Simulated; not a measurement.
An input for the program (GdSe):

Contents of run.py:

```python
import json

import ase.io
import numpy as np

import dft as az

atoms = ase.io.read("POSCAR", format="vasp")
atoms.set_initial_magnetic_moments([7.0, 0.0])
atoms.pbc = (True, False, False)

calculation = (
    az.Crystal.from_ase(atoms)
    .calculation()
    .kpoints(6, 6, 6)
    .functional("pbe", dispersion="d3bj")
    .pseudopotentials(kind="paw")
    .hubbard(projectors="all-electron-atomic", double_counting="fll")
    .hubbard("Gd", "f", u_eff=7.0)
    .spin("collinear")
    .occupations(method="cold", width=0.025)
    .electric_field_gradient()
    .forces()
    .stress()
    .band_table(publish=True)
)
outcome = calculation.run(threads=2, events_out="events.jsonl")

report = outcome.report
for line in open("events.jsonl"):
    event = json.loads(line)
    if event["event"] == "scf_iter":
        d = event["data"]
        print(f"SCF {d['iter']:3d}  HF = {d['harris_foulkes_ev']:.6f} eV  dr2 = {d['dr2_ev']:.2e} eV")
    elif event["event"] in ("relax_step", "md_step"):
        d = event["data"]
        print(f"{event['event']} {d['step']:3d}  E = {d['lagrangian_ev']:.6f} eV")
np.set_printoptions(precision=5, suppress=True, linewidth=110)
print("converged:", report["converged"], "after", report["n_iterations"], "iterations")
print(f"free energy {report['free_energy_ev']:.6f} eV, Fermi level {report['fermi_energy_ev']:.4f} eV")
for key in ("band_edges_ev", "magnetization_mub", "site_moments_mub", "site_moments_nc_mub", "forces_ev_ang",
                "stress_gpa"):
    if report.get(key) is not None:
        print(key, np.array(report[key]), sep="\n")
```

POSCAR

```
GdSe
1.0
    0.0000000000      2.8855000000      2.8855000000
    2.8855000000      0.0000000000      2.8855000000
    2.8855000000      2.8855000000      0.0000000000
Gd Se
1 1
Direct
    0.0094110000     -0.0012460000      0.0007860000
    0.4920330000      0.5082060000      0.4957770000
```

Potentials or basis: built-in PAW.

Command:

```sh
$ python run.py
```

Question: Does this run start?

Answer: The run stopped without a result. It printed:

Output:

```text
Traceback (most recent call last):
  File "run.py", line 13, in <module>
  [frames inside libraries left out]
dft.errors.InputError: the structure repeats along (True, False, False), a wire, which no run serves: with all three repeating it runs with its images, in a cell whose vacuum keeps them apart (no .periodic, atoms.pbc = True or periodic_images=True)  [crystal.periodic]
```

Time and hardware: the run behind this (2 atoms in its input) lasted 0.94 s of wall time on 2 threads of Arm Neoverse V1. The host was shared, so the time is rough. The program was a development build.
